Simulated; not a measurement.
Set up this calculation, as the native input.

| Property | Result |
| --- | --- |
| Task | phonons |
| Functional | LDA |
| Potentials or basis | built-in PAW |
| Cutoff | 420 eV (not typed: the program's choice for these potentials) |
| k mesh | 5 × 5 × 5 |
| Occupations | fermi-dirac, width 0.05 eV |
| Spin | collinear spin, ferromagnetic start |
| Starting moments | [0.0, 1.0, 0.0, 0.0] μB |

The system is LaNiC2.

```
CELL_PARAMETERS angstrom
3.99680 0.00000 0.00000
0.00000 2.26940 3.05973
0.00000 -2.26940 3.05973
ATOMIC_POSITIONS crystal
La 0.00000 0.00054 0.00054
Ni 0.50000 0.61158 0.61158
C 0.50000 0.15180 0.45108
C 0.50000 0.45108 0.15180
```

The cell is a database's computed one.

These files were run (other wordings do the same):

input.yaml

```yaml
crystal:
  lattice:
    - [3.99680262, 0.0, 0.0]
    - [0.0, 2.26940313, 3.0597332]
    - [0.0, -2.26940313, 3.0597332]
  atoms:
    - { symbol: La, position: [0.0, 0.00053969, 0.00053969] }
    - { symbol: Ni, position: [0.5, 0.61157844, 0.61157844], spin: 1.0 }
    - { symbol: C, position: [0.5, 0.15180245, 0.45107842] }
    - { symbol: C, position: [0.5, 0.45107842, 0.15180245] }
hamiltonian:
  xc: lda
  pseudopotentials: { kind: paw }
magnetization:
  spin_polarized: true
kpoints:
  mp_grid: { grid: [5, 5, 5] }
scf:
  occupations: { method: fermi_dirac, width: 0.05 }
phonons:
  method: dfpt
```

Potentials or basis: built-in PAW.

Command:

```console
$ dft run input.yaml --threads 2 --pin off --max-ram 5632MiB --backend cpu --events-out ev --progress --plain --runs-dir out
```

It gave:

The band gap on the k mesh is none (metal or under the smearing width). The net moment is 0.00 μB per cell. The absolute moment is 0.00 μB per cell. The highest phonon frequency at Γ is 1360 cm⁻¹.

It took 23 s on 2 threads of AMD EPYC 9R45 96-Core Processor (Zen 5) (shared host), peak memory 0.71 GiB.
